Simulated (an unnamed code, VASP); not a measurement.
## Cross-check of PbO between VASP and the unnamed code

Wanted: the spread between two codes on one cell, functional and k mesh. The cell is taken from a series of runs on this material, whose earlier steps may have relaxed, scaled, displaced or heated it; both programs get it as it stands.

Method: plane waves, with VASP 6.6.1 beside it; HSE06 with D3(BJ), in the unnamed code.

## Step 1: Starting point

It takes space group Pca2_1 (No. 29, orthorhombic). The conventional cell has a = 5.791 Å, b = 5.705 Å, c = 5.452 Å, α = 90.00°, β = 90.00°, γ = 90.00°. Nearest to Pb lie 3 O at 2.25 to 2.26 Å. Nearest to O lie 3 Pb at 2.25 to 2.26 Å. Farther neighbours and most contacts between anions are not listed.

## Step 2: unnamed code: single point, HSE06 with D3(BJ)

Unnamed-code runs on PAW files that the input asks for by source.

A single point takes one fixed geometry, so differences don't come from the geometry; what else differs is listed under the comparison.

The input, input.yaml:

```yaml
crystal:
  lattice:
    - [0.0, 0.0, 5.4517]
    - [5.79079, 0.0, 0.0]
    - [0.0, 5.70512, 0.0]
  atoms:
    - { symbol: Pb, position: [0.752484, 0.474081, 0.2689263714] }
    - { symbol: Pb, position: [0.752484, 0.974081, 0.7310736286] }
    - { symbol: Pb, position: [0.252484, 0.525919, 0.7310736286] }
    - { symbol: Pb, position: [0.252484, 0.025919, 0.2689263714] }
    - { symbol: O, position: [0.86705, 0.115667, 0.3794147489] }
    - { symbol: O, position: [0.86705, 0.615667, 0.6205852511] }
    - { symbol: O, position: [0.36705, 0.384333, 0.3794147489] }
    - { symbol: O, position: [0.36705, 0.884333, 0.6205852511] }
kpoints:
  mp_grid: { grid: [2, 2, 2] }
hamiltonian:
  xc: hse06
  pseudopotentials: { kind: paw, source: dft }
  dispersion: d3bj
scf:
  occupations: { method: fixed }
  n_extra_bands: 6
  lower_state_search: "off"
  convergence: { dr2_threshold: 1.0e-09 }
output:
  eigenvalues: true
```

Command:

```console
$ dft run input.yaml --threads 8 --pin off --max-ram 18432MiB --backend cpu --events-out ev --progress --plain --runs-dir out
```

Numbers of over 12 decimals in the logs are rounded to 6 here.

What it wrote:

```text
scf.n_extra_bands = 6 over 56 filled bands (N_el = 112.0): the run solves 62 bands
exact exchange: scf.exx.singularity resolves to wigner_seitz, which cuts the screened interaction at the faces of the exchange supercell's Wigner-Seitz cell, so that each pair interacts once, at the shortest of its separations (the periodic images that this leaves out come, for a point-like exchange hole, to about 0.002 eV on a filled level). The cut falls within the interaction's reach, and what an exchange supercel [...]
Engine: dft, aarch64-unknown-linux-gnu
Pseudopotentials: kind: paw
Pseudopotential: Pb, paw, valence charge 22, recommended cutoff 580 eV (normal), Pb.paw
Pseudopotential: O, paw, valence charge 6, recommended cutoff 930 eV (normal), O.paw
Functional definition: HSE06
  parameter a = 0.25
  parameter omega = 0.11/bohr
  exchange = pbe_x - a*pbe_x_sr(omega) + a*exact_x_sr(omega)
  correlation = pbe_c
davidson cushion auto → on  (no smearing: the cushion is to keep the highest requested band from converging to the state above it; pin scf.eigensolver.cushion to override)
Crystal: 8 atoms, lattice volume = 180.109 Å³
Basis set: ecut = 930 eV, 11631 PW (Γ)
Bands: 62, of which v1, the nominal top of the filled ones, is band 56 counted from 1 (55 counted from 0)
Symmetry: 4 space group operations
Space group: Pca21 (ITA 29), of the structure as read, at distance tolerance 5.6e-5 Å
k-points: 8
Non-local potential: Pb, projectors of the file, l = 0: 3, l = 1: 3, l = 2: 3, l = 3: 2
Non-local potential: O, projectors of the file, l = 0: 2, l = 1: 2, l = 2: 1
PAW form: soft (Blöchl's): semilocal exchange-correlation on the pseudo side does not see the compensation charge
PAW frozen core: Pb, regenerated for the run's functional, and the local potential with it (the file was generated under x = pbe(κ = 0.804, μ = 0.219515), c = pbe(β = 0.066725))
PAW frozen core: O, regenerated for the run's functional, and the local potential with it (the file was generated under x = pbe(κ = 0.804, μ = 0.219515), c = pbe(β = 0.066725))
PAW one-centre angular grid: Pb, 590 points (default); XC on 64 Gauss nodes
PAW one-centre angular grid: O, 110 points (default); XC on 64 Gauss nodes
Initial density: superposition of atomic densities (chi_scale 0.1, normalization cell, long waves kept (reshape's long-wave potential 0.19 eV rms))
Initial wavefunctions: pseudopotential atomic-orbital guess
Functional: x = pbe(κ = 0.804, μ = 0.219515), c = pbe(β = 0.066725), warm-up for x = pbe(κ = 0.804, μ = 0.219515) + 0.25 (exact − pbe) at short range (hse, ω = 0.207870 Å⁻¹), c = pbe(β = 0.066725); HSE06 as pw.x's `hse` composes it (authors' and Libxc's form: `xc: wpbeh`)
SCF iter   1: F=—  HF=-63443.824404 eV  |F-HF|=—  |Δ(HF+E_count)|=         —  Δρ=4.21e-2  dr2=3.58e0  ethr=1.00e-1  ⟨swp⟩=3.6  Hψ=1292  notcnv=0
preconditioner: auto → none  [insulator: Δε(μ)=2.692 eV  Ē_g=15.006 eV  n_scr=48 (ndim 8)  ℏωp=24.7 eV  f_vac=0.039]
SCF iter   2: F=—  HF=-63443.330612 eV  |F-HF|=—  |Δ(HF+E_count)|=   4.94e-1  Δρ=3.73e-2  dr2=1.62e0  ethr=3.19e-3  ⟨swp⟩=3.8  Hψ=1362  notcnv=0
SCF iter   3: F=—  HF=-63443.176285 eV  |F-HF|=—  |Δ(HF+E_count)|=   1.54e-1  Δρ=1.62e-2  dr2=6.68e-1  ethr=1.44e-3  ⟨swp⟩=3.1  Hψ=1247  notcnv=0  defer=1
SCF iter   4: F=—  HF=-63443.083966 eV  |F-HF|=—  |Δ(HF+E_count)|=   9.23e-2  Δρ=7.02e-3  dr2=1.01e-1  ethr=5.97e-4  ⟨swp⟩=2.6  Hψ=1105  notcnv=0
iter 5 solved again at ethr=5.49e-6 eV; its pass at ethr=9.01e-5 eV (dr2=6.15e-3 eV) is discarded
SCF iter   5: F=—  HF=-63443.076299 eV  |F-HF|=—  |Δ(HF+E_count)|=   7.67e-3  Δρ=1.76e-3  dr2=6.12e-3  ethr=5.49e-6  ⟨swp⟩=2.6  Hψ=2253  notcnv=0
SCF iter   6: F=-63443.076616 eV  HF=-63443.076547 eV  |F-HF|=6.91e-5  |Δ(HF+E_count)|=   2.48e-4  Δρ=3.82e-4  dr2=1.30e-4  ethr=5.47e-6  ⟨swp⟩=3.0  Hψ=1198  notcnv=0
SCF 1 stopped early in 6 iterations: F = -63443.076616 eV  dr2 = 1.30e-4
  greatest PAW one-centre occupation: 1.000 electrons in one spin orbital (limit 2), on the Pb atom at site 3 (counted from 0), in its partial waves of l = 0
Initial density: handed on by an earlier stage of this run
Initial wavefunctions: those handed on with the density
Functional: x = pbe(κ = 0.804, μ = 0.219515) + 0.25 (exact − pbe) at short range (hse, ω = 0.207870 Å⁻¹), c = pbe(β = 0.066725); HSE06 as pw.x's `hse` composes it (authors' and Libxc's form: `xc: wpbeh`)
Exchange kernel: α = 0.2500, screened, ω = 0.2079 Å⁻¹, Wigner–Seitz truncation, v(0) = 957.9525 eV·Å³, q-mesh 2×2×2, nearest image of the exchange supercell L = 10.90 Å, pair-density grid 40×40×40, without the augmentation charges, whose exchange is taken in its separable form by FFT convolution over the k-point mesh (sized by the pseudopotential files, 60×60×60 at the most), smooth part of the exact exchange by density-matrix convolution
Frozen-core exchange: fock
SCF iter   1: F=—  HF=-63452.884215 eV  |F-HF|=—  |Δ(HF+E_count)|=         —  Δρ=8.79e-3  dr2=1.64e-1  ethr=1.16e-6  ⟨swp⟩=6.2  Hψ=2500  notcnv=0
preconditioner: auto → none  [insulator: Δε(μ)=3.272 eV  Ē_g=16.702 eV  n_scr=48 (ndim 8)  ℏωp=24.7 eV  f_vac=0.141]
SCF iter   2: F=—  HF=-63452.837551 eV  |F-HF|=—  |Δ(HF+E_count)|=   4.67e-2  Δρ=2.22e-3  dr2=9.51e-3  ethr=1.16e-6  ⟨swp⟩=4.2  Hψ=2006  notcnv=0
SCF iter   3: F=—  HF=-63452.873511 eV  |F-HF|=—  |Δ(HF+E_count)|=   3.60e-2  Δρ=1.33e-3  dr2=2.47e-3  ethr=1.16e-6  ⟨swp⟩=4.0  Hψ=1632  notcnv=0
[...]
SCF iter   5: F=—  HF=-63452.873450 eV  |F-HF|=—  |Δ(HF+E_count)|=   6.51e-4  Δρ=1.93e-4  dr2=6.61e-5  ethr=5.41e-8  ⟨swp⟩=4.0  Hψ=1662  notcnv=0
SCF iter   6: F=-63452.873433 eV  HF=-63452.873434 eV  |F-HF|=4.35e-7  |Δ(HF+E_count)|=   1.65e-5  Δρ=1.74e-5  dr2=1.94e-6  ethr=5.41e-8  ⟨swp⟩=3.0  Hψ=1196  notcnv=0
SCF 2 stopped early in 6 iterations: F = -63452.873433 eV  dr2 = 1.94e-6
hybrid outer 1: dexx = +4.336e-2 eV, tail = 3.13e-5 eV
Exchange kernel: α = 0.2500, screened, ω = 0.2079 Å⁻¹, Wigner–Seitz truncation, v(0) = 957.9525 eV·Å³, q-mesh 2×2×2, nearest image of the exchange supercell L = 10.90 Å, pair-density grid 40×40×40, without the augmentation charges, whose exchange is taken in its separable form by FFT convolution over the k-point mesh (sized by the pseudopotential files, 60×60×60 at the most), smooth part of the exact exchange by density-matrix convolution
Frozen-core exchange: fock
SCF iter   1: F=—  HF=-63452.873766 eV  |F-HF|=—  |Δ(HF+E_count)|=         —  Δρ=3.78e-5  dr2=2.50e-6  ethr=1.40e-7  ⟨swp⟩=3.4  Hψ=1272  notcnv=0
preconditioner: auto → none  [insulator: Δε(μ)=3.229 eV  Ē_g=16.647 eV  n_scr=48 (ndim 8)  ℏωp=24.7 eV  f_vac=0.152]
SCF iter   2: F=—  HF=-63452.873766 eV  |F-HF|=—  |Δ(HF+E_count)|=   3.99e-7  Δρ=1.57e-5  dr2=4.34e-7  ethr=1.92e-9  ⟨swp⟩=3.4  Hψ=1465  notcnv=0
SCF iter   3: F=—  HF=-63452.873767 eV  |F-HF|=—  |Δ(HF+E_count)|=   1.29e-6  Δρ=7.61e-6  dr2=1.14e-7  ethr=2.36e-10  ⟨swp⟩=4.6  Hψ=1338  notcnv=0  defer=2
iter 4 solved again at ethr=1.02e-12 eV; its pass at ethr=9.32e-11 eV (dr2=1.14e-9 eV) is discarded
SCF iter   4: F=—  HF=-63452.873767 eV  |F-HF|=—  |Δ(HF+E_count)|=   3.04e-8  Δρ=1.34e-6  dr2=7.72e-9  ethr=4.68e-12 (applied; sched 1.02e-12)  ⟨swp⟩=3.0  Hψ=2474  notcnv=0
SCF iter   5: F=—  HF=-63452.873767 eV  |F-HF|=—  |Δ(HF+E_count)|=   6.48e-8  Δρ=2.34e-6  dr2=1.13e-8  ethr=5.77e-12 (applied; sched 1.00e-12)  ⟨swp⟩=5.6  Hψ=1477  notcnv=0
SCF iter   6: F=—  HF=-63452.873767 eV  |F-HF|=—  |Δ(HF+E_count)|=   2.92e-9  Δρ=5.90e-7  dr2=1.05e-9  ethr=5.32e-12 (applied; sched 1.00e-12)  ⟨swp⟩=3.0  Hψ=1388  notcnv=0
SCF iter   7: F=-63452.873767 eV  HF=-63452.873767 eV  |F-HF|=3.27e-10  |Δ(HF+E_count)|=   3.20e-9  Δρ=5.15e-7  dr2=4.50e-10  ethr=4.81e-12 (applied; sched 1.00e-12)  ⟨swp⟩=5.4  Hψ=1207  notcnv=0
SCF 3 converged in 7 iterations: F = -63452.873767 eV  dr2 = 4.50e-10
hybrid outer 2: dexx = +1.790e-6 eV, tail = 5.39e-9 eV, Δε = 5.79e-4 eV (about 7.20e-6 eV left of the loop's levels)
hybrid SCF converged: 2 outer / 13 inner (+6 warm-up), last move |dexx| = 1.79e-6 eV, tail = 5.39e-9 eV
Stability not checked: this state was not tested for a lower state beside it, because the functional holds exact exchange (a hybrid, or Hartree-Fock), whose exchange loop this test does not read (fock_operator; see scf.lower_state_search)
Free energy (F): -63452.873767 eV
Frozen-core exchange: fock
Harris-Foulkes:  -63452.873767 eV  (|F-HF|=3.27e-10)
Internal energy: -63452.873767 eV  (E = F + TS)
E sigma→0 (E₀):  -63452.873767 eV
Fermi energy:    7.373413 eV
--- Per-component energies (eV) ---
  E_band       = -3270.589027
  E_kinetic    = 4169.492731
  E_local      = -24934.784678  (includes V_loc(G=0)·N_el)
  E_nonlocal   = 5905.570142
  E_hartree    = 8242.985458
  E_xc         = -1047.884802
  E_vxc        = -1280.828209  (∫ρ·V_xc dr)
  E_exx        = -438.005458  (= α·E_x^exact, valence–valence)
  E_paw        = -42484.014415  (= ΣΔE_a)
  E_vpaw       = -2739.999576  (= ΣTr[D̂ρ^β])
  E_aug_tail   = -0.000009  (compensation charges beyond the density's cutoff)
  E_ewald      = -12857.012676
  E_disp       = -2.253318  (pairwise vdW)
  E_core_change = -6.966742  (= ΣΔE_core)
  E_smearing   = -0.000000  (= −TS)
  E_closure    = 0.000000  (closes the sum)
  Σ components = -63452.873767   (vs F -63452.873767, Δ=0.00e0)
--- Band table (eV; the first three rows and the last of 8) ---
  k-point 0: bands = [... 52 lower, 5.9237, 6.0807, 6.5721, 7.3734, 10.9905, 11.2745, 11.8083, 13.0059, ... 2 higher]
  k-point 1: bands = [... 52 lower, 6.1499, 6.7330, 6.7347, 7.0393, 11.4025, 11.4246, 11.9754, 12.8986, ... 2 higher]
  k-point 2: bands = [... 52 lower, 5.9449, 5.9449, 6.7132, 6.7132, 12.3355, 12.3355, 12.4816, 12.4816, ... 2 higher]
  k-point 7: bands = [... 52 lower, 6.5059, 6.5059, 6.5059, 6.5059, 10.6027, 10.6027, 10.6027, 10.6027, ... 2 higher]
```

It took 74 s on 8 threads of Arm Neoverse V1, shared host; peak memory 11 GiB.

(Continued in part 2 of 2.)

[Lines on the potential files, build, host, timing and source positions are cut from VASP's logs without a mark.]

[Logs are printed without paths, hosts, clocks, repeated set-up lines and the standing remarks that a program may print on its own settings, such as how far it seeks lower states.]

[Hosts, paths, dates, database ids (printed as entryN), source tags and the programs' standing remarks are cut or masked in the printed files.]

[VASP runs that did not converge can be left out without a line of their own.]
